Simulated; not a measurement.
**How much do the gradients of CaC₂N₂O₂ depend on the method?**

Cell: a computed structure from the Materials Project (it need not be an observed phase), taken as it stands.

```cif
data_CaC2N2O2
_symmetry_space_group_name_H-M 'R3c:H'
_symmetry_Int_Tables_number 161
_cell_length_a 11.5857
_cell_length_b 11.5857
_cell_length_c 12.1886
_cell_angle_alpha 90.000
_cell_angle_beta 90.000
_cell_angle_gamma 120.000
loop_
_atom_site_label
_atom_site_type_symbol
_atom_site_symmetry_multiplicity
_atom_site_Wyckoff_symbol
_atom_site_fract_x
_atom_site_fract_y
_atom_site_fract_z
Ca Ca 18 b 0.6456 0.6402 0.3915
C7 C 18 b 0.0864 0.9558 0.5093
C13 C 18 b 0.0171 0.8945 0.7500
N19 N 18 b 0.1352 0.0890 0.5078
N25 N 18 b 0.1267 0.0180 0.7512
O31 O 18 b 0.1668 0.9081 0.5153
O37 O 18 b 0.0385 0.7945 0.7439
```

One atom of each set is listed; the run and its k-mesh use a cell of 42 atoms with edges of 7.83, 7.83, 7.83 Å.

First run. All values are calculated (DFT, PBE, plane waves and PAW, scalar-relativistic, 420 eV cutoff, Γ-centred 3×3×3 k-points, Fermi–Dirac smearing 0.02 eV), not measured.

| site | V_zz (10²¹ V/m²) | η |
| --- | --- | --- |
| Ca | -3.37 | 0.28 |
| C7 | 2.56 | 0.15 |
| C13 | 2.57 | 0.21 |
| N19 | 5.25 | 0.87 |
| N25 | 5.18 | 0.99 |
| O31 | 11.70 | 0.98 |
| O37 | 11.88 | 0.95 |

Second run. The same atoms and settings, except that the functional is r2SCAN and the cutoff is 500 eV.

Task: What does the second run give?

Result: 

```csv
site,V_zz,η,change of V_zz
Ca,-3.40,0.26,-0.03
C7,2.99,0.11,+0.43
C13,3.00,0.17,+0.43
N19,5.45,0.84,+0.20
N25,5.40,0.95,+0.22
O31,12.23,0.97,+0.53
O37,12.35,0.92,+0.47
```

The largest change of V_zz is on O31, from 11.70 to 12.23. In per cent, |V_zz| changes by +1 on Ca, +17 on C, +4 on N, +4 to +5 on O (all sites that start above 0.5).

For the first run: The largest force is 0.4 eV/Å, so the atoms aren't at the calculated equilibrium and relaxing them would move these values.
For the second run: At this cell the principal stresses reach 6 GPa in size with r2SCAN, which can matter for small gradients. The largest force is 0.9 eV/Å, so the atoms aren't at the calculated equilibrium and relaxing them would move these values.

Time and hardware: of two timed runs behind this (inputs of 42 atoms), the shorter needed 1.9 min of wall time and the longer 3.2 min, on one thread of Arm Neoverse V1. Launch command: `dft run input.yaml --threads 1 --pin off --max-ram 2560MiB --backend cpu --events-out ev --progress --plain --runs-dir out`. The hosts were shared, and the program was a development build.
